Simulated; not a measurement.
# CsH (Pm-3m): a series of runs

The runs below take CsH through relaxation of cell and atoms, with PBEsol, PBEsol+D3(BJ), PBEsol+D3(BJ)-ATM, PBEsol+D4.

Program: an electronic-structure code. These are calculated values, not measurements. Logs are shortened: lines on timing, memory, paths and dates and some standing lists are left out, and cuts for length are marked.

## Step 1: The crystal as given

The structure is cubic, space group Pm-3m (No. 221). The conventional cell has a = 3.818 Å, b = 3.818 Å, c = 3.818 Å, α = 90.00°, β = 90.00°, γ = 90.00°. Around Cs (site symmetry m-3m) lie 8 H at 3.31 Å. H (site symmetry m-3m) is surrounded by 8 Cs at 3.31 Å.

The cell comes from a database or a generator and needn't be the stable form of this composition.

## Step 2: Relaxation of cell and atoms, PBEsol

File input.yaml:

```yaml
crystal:
  lattice:
    - [3.81840854, 0.0, 0.0]
    - [0.0, 3.81840854, 0.0]
    - [0.0, 0.0, 3.81840854]
  atoms:
    - { symbol: Cs, position: [0.0, 0.0, 0.0] }
    - { symbol: H, position: [0.5, 0.5, 0.5] }
hamiltonian:
  xc: pbesol
  pseudopotentials: { kind: paw }
kpoints:
  mp_grid: { grid: [7, 7, 7] }
scf:
  occupations: { method: fermi_dirac, width: 0.05 }
output:
  forces: true
  stress: true
  eigenvalues: true
  write_density: true
  write_potential: true
  elf: true
  volumetric_format: npy
relax:
  f_tol: 0.01
  max_steps: 40
  cell: { stress_tol: 0.05 }
```

Potentials or basis: built-in PAW.

On the command line:

```bash
$ dft run input.yaml --threads 2 --pin off --max-ram 5632MiB --backend cpu --events-out ev --progress --plain --runs-dir out
```

What it wrote:

```text
Warning: RAYON_NUM_THREADS=2 ignored (pool sized by the plan → 2); use --threads N
Engine: dft, x86_64-unknown-linux-gnu
Pseudopotentials: kind: paw
Pseudopotential: Cs, paw, valence charge 9, recommended cutoff 420 eV (normal), Cs.paw
Pseudopotential: H, paw, valence charge 1, recommended cutoff 420 eV (normal), H.paw
Functional definition: PBEsol
  exchange = pbesol_x
  correlation = pbesol_c
Crystal: 2 atoms, lattice volume = 55.673 Å³
Basis set: ecut = 420 eV, 1045 PW (Γ), exchange–correlation on 54×54×54 points (8 copies of the dense FFT grid, shifted against one another)
Bands: 9, of which v1, the nominal top of the filled ones, is band 5 counted from 1 (4 counted from 0)
Symmetry: 48 space group operations
Space group: Pm-3m (ITA 221), of the structure as read, at distance tolerance 3.8e-5 Å
k-points: 20 of 343
Non-local potential: Cs, projectors of the file, l = 0: 3, l = 1: 2, l = 2: 2, l = 3: 2
Non-local potential: H, projectors of the file, l = 0: 2, l = 1: 1
PAW form: soft (Blöchl's): semilocal exchange-correlation on the pseudo side does not see the compensation charge
PAW frozen core: Cs, regenerated for the run's functional, and the local potential with it (the file was generated under x = pbe(κ = 0.804, μ = 0.2195149727645171), c = pbe(β = 0.06672455060314922))
PAW one-centre angular grid: Cs, 194 points (default); XC on 64 Gauss nodes
PAW one-centre angular grid: H, 110 points (default); XC on 64 Gauss nodes
Initial density: superposition of atomic densities (neutral atoms: chi_scale 0, normalization atom), corrected by the library's trained network
Initial wavefunctions: pseudopotential atomic-orbital guess
Functional: x = pbesol(κ = 0.804, μ = 0.12345679012345678), c = pbesol(β = 0.046)
SCF iter   1: F=—  HF=-5601.764488 eV  |F-HF|=—  |Δ(HF+E_count)|=         —  Δρ=5.50e-3  dr2=2.15e-2  ethr=1.77e-3  ⟨swp⟩=6.4  Hψ=1518  notcnv=0
preconditioner: auto → none  [insulator: Δε(μ)=2.729 eV  Ē_g=11.705 eV  σ=0.050 eV  W_gap=1.00  n_scr=6 (ndim 8)  ℏωp=14.1 eV  f_vac=0.000  D(μ)=0.00/eV (n_scr^D=0)  ε∞_Penn≈2.4]
SCF iter   2: F=—  HF=-5601.757112 eV  |F-HF|=—  |Δ(HF+E_count)|=   7.38e-3  Δρ=9.12e-4  dr2=5.27e-4  ethr=2.15e-4  ⟨swp⟩=2.0  Hψ=419  notcnv=0
SCF iter   3: F=—  HF=-5601.757036 eV  |F-HF|=—  |Δ(HF+E_count)|=   7.67e-5  Δρ=2.85e-4  dr2=4.14e-5  ethr=5.27e-6  ⟨swp⟩=2.0  Hψ=241  notcnv=0
SCF iter   4: F=—  HF=-5601.757056 eV  |F-HF|=—  |Δ(HF+E_count)|=   2.07e-5  Δρ=6.27e-5  dr2=1.12e-6  ethr=4.14e-7  ⟨swp⟩=3.0  Hψ=277  notcnv=0
iter 5 did not close the SCF: its close was put off for the readings that it lacked (scf_convergence_deferred on its scf_iter line)
SCF iter   5: F=-5601.757058 eV  HF=-5601.757058 eV  |F-HF|=1.60e-8  |Δ(HF+E_count)|=   1.53e-6  Δρ=6.24e-6  dr2=2.33e-8  ethr=1.12e-8  ⟨swp⟩=2.1  Hψ=266  notcnv=0
SCF iter   6: F=-5601.757058 eV  HF=-5601.757058 eV  |F-HF|=5.00e-11  |Δ(HF+E_count)|=   1.21e-8  Δρ=5.02e-7  dr2=8.34e-11  ethr=2.33e-10  ⟨swp⟩=5.3  Hψ=958  notcnv=0
SCF 1 converged in 6 iterations: F = -5601.757058 eV  dr2 = 8.34e-11
relax step   1: F+E_penalty+E_count = -5601.75705771 eV  Δ(F+E_penalty+E_count) = +0.000e0 eV  max|allowed force component| = 5.999e-31 eV/Å  Δτ_max = 0.0000 Å  P = -0.921 GPa  Ω = 55.673 Å³  (6 SCF iters, dr2 threshold 1.00e-7 eV, accepted)
[... 11 lines left out ...]
relax step   2: F+E_penalty+E_count = -5601.76607141 eV  Δ(F+E_penalty+E_count) = -9.014e-3 eV  max|allowed force component| = 1.171e-31 eV/Å  Δτ_max = 0.0000 Å  P = -0.529 GPa  Ω = 53.767 Å³  energy of the carried Pulay correction = +3.092e-4 eV  (4 SCF iters, dr2 threshold 2.00e-7 eV, accepted)
[... 9 lines left out ...]
relax step   3: F+E_penalty+E_count = -5601.76994095 eV  Δ(F+E_penalty+E_count) = -3.870e-3 eV  max|allowed force component| = 1.007e-31 eV/Å  Δτ_max = 0.0000 Å  P = +0.088 GPa  Ω = 51.389 Å³  energy of the carried Pulay correction = +7.104e-4 eV  (5 SCF iters, dr2 threshold 2.00e-7 eV, accepted)
[... 8 lines left out ...]
relax step   4: F+E_penalty+E_count = -5601.76997544 eV  Δ(F+E_penalty+E_count) = -3.449e-5 eV  max|allowed force component| = 1.592e-32 eV/Å  Δτ_max = 0.0000 Å  P = +0.006 GPa  Ω = 51.672 Å³  energy of the carried Pulay correction = +6.618e-4 eV  (4 SCF iters, dr2 threshold 1.94e-8 eV, accepted)
[... 10 lines left out ...]
relax step   5: F+E_penalty+E_count = -5601.76942638 eV  Δ(F+E_penalty+E_count) = +5.491e-4 eV  max|allowed force component| = 2.671e-32 eV/Å  Δτ_max = 0.0000 Å  P = -0.002 GPa  Ω = 51.672 Å³  stress off target by 1.77e-3 GPa  SCF on the basis re-selected at this cell (its energy is not comparable with the rows above)  (4 SCF iters)
basis re-selected at this cell: Δ(F+E_penalty+E_count) = +5.491e-4 eV, ΔP = -0.008 GPa vs the last step (what re-selecting the basis moved, of the pressure what is left beyond the Pulay correction that the steps carried, after the strain that the cell walked since its last selection, with what the two solves' SCF thresholds leave and, on support functions, any second-order correction that the steps lacked; it is no measure of the basis error at this ecutwfc). The dense FFT grid was sized anew with the basis: this SCF ran on 25×25×25 points, the steps before it on 27×27×27, so part of this shift can come from that change (see relax.cell in the input reference). This SCF's stress stands 1.77e-3 GPa from its target on what of the cell is left free (relax.cell.stress_tol is 5.00e-2 GPa) and its largest allowed force component is 2.67e-32 eV/Å (relax.f_tol is 1.00e-2 eV/Å): within both
SCF converged after 4 iterations
Free energy (F): -5601.769426 eV
Harris-Foulkes:  -5601.769426 eV  (|F-HF|=4.46e-11)
Internal energy: -5601.769426 eV  (E = F + TS)
E sigma→0 (E₀):  -5601.769426 eV
Fermi energy:    6.107568 eV
--- Per-component energies (eV) ---
  E_band       = -45.943012
  E_kinetic    = 155.560868
  E_local      = -219.373686  (includes V_loc(G=0)·N_el)
  E_nonlocal   = 32.392718
  E_hartree    = 72.936539
  E_xc         = -181.912999
  E_vxc        = -138.208294  (∫ρ·V_xc dr)
  E_paw        = -4983.877950  (= ΣΔE_a)
  E_vpaw       = -22.186695  (= ΣTr[D̂ρ^β])
  E_aug_tail   = -0.001011  (compensation charges beyond the density's cutoff)
  E_ewald      = -477.638066
  E_core_change = 0.144160  (= ΣΔE_core)
  E_smearing   = -0.000000  (= −TS)
  E_closure    = -0.000000  (closes the sum)
  Σ components = -5601.769426   (vs F -5601.769426, Δ=0.00e0)
--- Forces (eV/Å), atoms counted from 1 ---
  atom   1  Cs     0.00000000    -0.00000000     0.00000000
  atom   2  H      0.00000000     0.00000000    -0.00000000
  max |Σ_I F_I| component: 4.52e-32 eV/Å
--- Stress (GPa, compression-positive) ---
       -0.001768      -0.000000       0.000000
       -0.000000      -0.001768      -0.000000
        0.000000      -0.000000      -0.001768
  P = ⅓ Tr σ = -0.0018 GPa (-0.018 kbar)
--- Band table (eV; the first three rows and the last of 20) ---
  k-point 0: bands = ["-16.8895", "-2.7893", "-2.7893", "-2.7893", "2.7953", "8.1279", "8.1279", "12.6008", "14.8154"]
  k-point 1: bands = ["-16.8527", "-3.2137", "-2.7540", "-2.7540", "3.1466", "8.2577", "8.5732", "11.9306", "13.2478"]
  k-point 2: bands = ["-16.7679", "-4.0095", "-2.6729", "-2.6729", "3.8886", "8.5712", "8.5951", "11.9100", "11.9100"]
  k-point 19: bands = ["-16.3404", "-3.9262", "-3.9086", "-3.9086", "4.5848", "7.6294", "7.6294", "8.2021", "15.2005"]
--- Relaxed structure (4 steps of the walk, 4 accepted, 1 SCFs on fresh bases) ---
  F+E_penalty+E_count = -5601.76942638 eV   max|allowed force component| = 2.671e-32 eV/Å   (the final SCF, on the basis selected at the relaxed cell)
  cell:  # Å, volume = 51.6715 Å³
    - [3.724635158745498, -7.3827314534844035e-34, 2.246918268451775e-34]
    - [-7.3827314534844035e-34, 3.724635158745498, 0.0]
    - [-3.209883240645393e-35, 0.0, 3.724635158745498]
  atoms:
    - { symbol: Cs, position: [-2.232933503157543e-36, 2.626980592023976e-37, -2.626980592028755e-37] }
    - { symbol: H, position: [0.5, 0.5, 0.5] }
```

It took 3.1 s on 2 threads of Intel Xeon Platinum 8259CL at 2.50GHz (Skylake/Cascade Lake), shared host; peak memory 0.36 GiB.

What came out:

| Item | Value |
| --- | --- |
| Free energy | -5601.7694 eV |
| Relaxed volume | 25.84 Å³/atom |
| Relaxed cell | a = 3.725 Å, b = 3.725 Å, c = 3.725 Å, α = 90.00°, β = 90.00°, γ = 90.00° |
| Space group after relaxing (to 0.05 Å) | Pm-3m (No. 221) |
| Energy gained by relaxing | 6.2 meV/atom |
| Ionic steps | 5 |
| Pressure after relaxing | 0.0 GPa |
| Band gap on the k mesh | 3.03 eV, indirect (least direct gap 3.04 eV) |

Step by step:
```csv
step,energy change (eV),largest force (eV/Å),volume (Å³)
1,0.0000,0.0000,55.67
2,-0.0090,0.0000,53.77
3,-0.0129,0.0000,51.39
4,-0.0129,0.0000,51.67
5,-0.0124,0.0000,51.67
```

Final structure:
```cif
data_structure
_symmetry_space_group_name_H-M 'P 1'
_symmetry_Int_Tables_number 1
_cell_length_a 3.7246
_cell_length_b 3.7246
_cell_length_c 3.7246
_cell_angle_alpha 90.000
_cell_angle_beta 90.000
_cell_angle_gamma 90.000
_cell_volume 51.67
loop_
_atom_site_label
_atom_site_type_symbol
_atom_site_fract_x
_atom_site_fract_y
_atom_site_fract_z
_atom_site_occupancy
Cs1 Cs 0.00000 0.00000 0.00000 1
H1 H 0.50000 0.50000 0.50000 1
```

Caveat: odd divisions of the mesh miss points on the zone boundary, where band edges often lie, so the gap on the mesh can be too wide; the plane-wave basis is chosen anew once the cell has moved, so the energies of steps on either side of that aren't comparable; spin-orbit coupling is left out, which moves the levels of the heavy elements; the PAW data sets come from PBE, with cores solved anew for the run's functional, which leaves a small shift of forces and pressure.

## Step 3: Relaxation of cell and atoms, PBEsol+D3(BJ)

input.yaml: that of step 2 with these lines changed.

```diff
@@ -11,2 +11,3 @@
   pseudopotentials: { kind: paw }
+  dispersion: d3bj
 kpoints:
```

Potentials or basis: built-in PAW.

On the command line:

```bash
$ dft run input.yaml --threads 2 --pin off --max-ram 5632MiB --backend cpu --events-out ev --progress --plain --runs-dir out
```

It took 3.2 s on 2 threads of Intel Xeon Platinum 8259CL at 2.50GHz (Skylake/Cascade Lake), shared host; peak memory 0.37 GiB.

The run converged. Its results:

* Free energy: -5602.0994 eV
* Relaxed volume: 24.14 Å³/atom
* Relaxed cell: a = 3.641 Å, b = 3.641 Å, c = 3.641 Å, α = 90.00°, β = 90.00°, γ = 90.00°
* Space group after relaxing (to 0.05 Å): Pm-3m (No. 221)
* Energy gained by relaxing: 23.6 meV/atom
* Ionic steps: 5
* Pressure after relaxing: 0.0 GPa
* Band gap on the k mesh: 2.89 eV, indirect (least direct gap 3.05 eV)

The path:
```csv
step,energy change (eV),largest force (eV/Å),volume (Å³)
1,0.0000,0.0000,55.67
2,-0.0339,0.0000,52.02
3,-0.0468,0.0000,47.16
4,-0.0481,0.0000,48.28
5,-0.0472,0.0000,48.28
```

Final structure:
```
Cs H
1.0
     3.64125    0.00000    0.00000
     0.00000    3.64125    0.00000
     0.00000    0.00000    3.64125
Cs H
1 1
Cartesian
  0.0000 0.0000 0.0000
  1.8206 1.8206 1.8206
```

Levels at points of the mesh, in eV from the valence-band top:
```csv
k point,band 3,band 4,band 5,band 6,band 7,band 8
"(0.00, 0.00, 0.00)",-7.30,-7.30,-1.94,3.42,3.42,8.51
```

Caveat: odd divisions of the mesh miss points on the zone boundary, where band edges often lie, so the gap on the mesh can be too wide; the plane-wave basis is chosen anew once the cell has moved, so the energies of steps on either side of that aren't comparable; spin-orbit coupling is left out, which moves the levels of the heavy elements; the PAW data sets come from PBE, with cores solved anew for the run's functional, which leaves a small shift of forces and pressure. A k mesh can miss the band edges.

## Step 4: Relaxation of cell and atoms, PBEsol+D3(BJ)-ATM

input.yaml: that of step 3 with these lines changed.

```diff
@@ -11,3 +11,3 @@
   pseudopotentials: { kind: paw }
-  dispersion: d3bj
+  dispersion: d3bjatm
 kpoints:
@@ -20,6 +20,2 @@
   eigenvalues: true
-  write_density: true
-  write_potential: true
-  elf: true
-  volumetric_format: npy
 relax:
```

On the command line:

```bash
$ dft run input.yaml --threads 2 --pin off --max-ram 5632MiB --backend cpu --events-out ev --progress --plain --runs-dir out
```

It took 3.8 s on 2 threads of Intel Xeon Platinum 8259CL at 2.50GHz (Skylake/Cascade Lake), shared host; peak memory 0.36 GiB.

The run converged. Its results:

```yaml
Free_energy: -5602.0869 eV
Relaxed_volume: 24.28 Å³/atom
Relaxed_cell: a = 3.648 Å, b = 3.648 Å, c = 3.648 Å, α = 90.00°, β = 90.00°, γ = 90.00°
Space_group_after_relaxing_to_0.05_Å: Pm-3m (No. 221)
Energy_gained_by_relaxing: 22.0 meV/atom
Ionic_steps: 6
Pressure_after_relaxing: 0.0 GPa
Band_gap_on_the_k_mesh: 2.90 eV, indirect (least direct gap 3.05 eV)
```

The path:
```csv
step,energy change (eV),largest force (eV/Å),volume (Å³)
1,0.0000,0.0000,55.67
2,-0.0318,0.0000,52.13
3,-0.0438,0.0000,47.49
4,-0.0449,0.0000,48.70
5,-0.0449,0.0000,48.56
6,-0.0441,0.0000,48.56
```

Final structure:
```cif
data_structure
_symmetry_space_group_name_H-M 'P 1'
_symmetry_Int_Tables_number 1
_cell_length_a 3.6482
_cell_length_b 3.6482
_cell_length_c 3.6482
_cell_angle_alpha 90.000
_cell_angle_beta 90.000
_cell_angle_gamma 90.000
_cell_volume 48.56
loop_
_atom_site_label
_atom_site_type_symbol
_atom_site_fract_x
_atom_site_fract_y
_atom_site_fract_z
_atom_site_occupancy
Cs1 Cs 0.00000 0.00000 0.00000 1
H1 H 0.50000 0.50000 0.50000 1
```

Levels at points of the mesh, in eV from the valence-band top:
```
           k point  band 1  band 2  band 3  band 4  band 5  band 6  band 7  band 8  band 9
(0.00, 0.00, 0.00)  -21.56   -7.31   -7.31   -7.31   -1.92    3.43    3.43    8.47   10.56
```

Caveat: odd divisions of the mesh miss points on the zone boundary, where band edges often lie, so the gap on the mesh can be too wide; the plane-wave basis is chosen anew once the cell has moved, so the energies of steps on either side of that aren't comparable; spin-orbit coupling is left out, which moves the levels of the heavy elements; the PAW data sets come from PBE, with cores solved anew for the run's functional, which leaves a small shift of forces and pressure.

## Step 5: Relaxation of cell and atoms, PBEsol+D4

input.yaml: that of step 4 with these lines changed.

```diff
@@ -11,3 +11,3 @@
   pseudopotentials: { kind: paw }
-  dispersion: d3bjatm
+  dispersion: d4
 kpoints:
```

On the command line:

```bash
$ dft run input.yaml --threads 2 --pin off --max-ram 5632MiB --backend cpu --events-out ev --progress --plain --runs-dir out
```

It took 3.2 s on 2 threads of Intel Xeon Platinum 8259CL at 2.50GHz (Skylake/Cascade Lake), shared host; peak memory 0.36 GiB.

It converged, with:

- Free energy: -5602.0097 eV
- Relaxed volume: 24.72 Å³/atom
- Relaxed cell: a = 3.670 Å, b = 3.670 Å, c = 3.670 Å, α = 90.00°, β = 90.00°, γ = 90.00°
- Space group after relaxing (to 0.05 Å): Pm-3m (No. 221)
- Energy gained by relaxing: 16.3 meV/atom
- Ionic steps: 5
- Pressure after relaxing: 0.0 GPa
- Band gap on the k mesh: 2.94 eV, indirect (least direct gap 3.05 eV)

The path:
| step | energy change (eV) | largest force (eV/Å) | volume (Å³) |
| --- | --- | --- | --- |
| 1 | 0.0000 | 0.0000 | 55.67 |
| 2 | -0.0230 | 0.0000 | 52.66 |
| 3 | -0.0329 | 0.0000 | 48.53 |
| 4 | -0.0334 | 0.0000 | 49.44 |
| 5 | -0.0326 | 0.0000 | 49.44 |

Final structure:
```
Cs H
1.0
     3.67019    0.00000    0.00000
     0.00000    3.67019    0.00000
     0.00000    0.00000    3.67019
Cs H
1 1
Direct
  0.00000 0.00000 0.00000
  0.50000 0.50000 0.50000
```

Levels at points of the mesh, in eV from the valence-band top:
```csv
k point,band 3,band 4,band 5,band 6,band 7,band 8
"(0.00, 0.00, 0.00)",-7.33,-7.33,-1.89,3.46,3.46,8.33
```

Caveat: odd divisions of the mesh miss points on the zone boundary, where band edges often lie, so the gap on the mesh can be too wide; the plane-wave basis is chosen anew once the cell has moved, so the energies of steps on either side of that aren't comparable; spin-orbit coupling is left out, which moves the levels of the heavy elements; the PAW data sets come from PBE, with cores solved anew for the run's functional, which leaves a small shift of forces and pressure. Expect the measured gap to be larger: semilocal functionals such as PBEsol lack the derivative discontinuity.

## Step 6: The runs side by side

| level | gap on the mesh (eV) | pressure (GPa) | relaxed volume (Å³/atom) |
| --- | --- | --- | --- |
| PBEsol | 3.03 | 0.0 | 25.84 |
| PBEsol+D3(BJ) | 2.89 | 0.0 | 24.14 |
| PBEsol+D3(BJ)-ATM | 2.90 | 0.0 | 24.28 |
| PBEsol+D4 | 2.94 | 0.0 | 24.72 |

Alike in all rows: task relaxation of cell and atoms; potentials or basis built-in PAW; no spin polarisation; cell relaxed; k mesh 7 × 7 × 7; cutoff (eV) 420; smearing fermi-dirac 0.05 eV.

Caveats: odd divisions of the mesh miss points on the zone boundary, where band edges often lie, so the gap on the mesh can be too wide; the plane-wave basis is chosen anew once the cell has moved, so the energies of steps on either side of that aren't comparable; spin-orbit coupling is left out, which moves the levels of the heavy elements; the PAW data sets come from PBE, with cores solved anew for the run's functional, which leaves a small shift of forces and pressure.

Absolute energies hang on the potentials; compare differences alone.
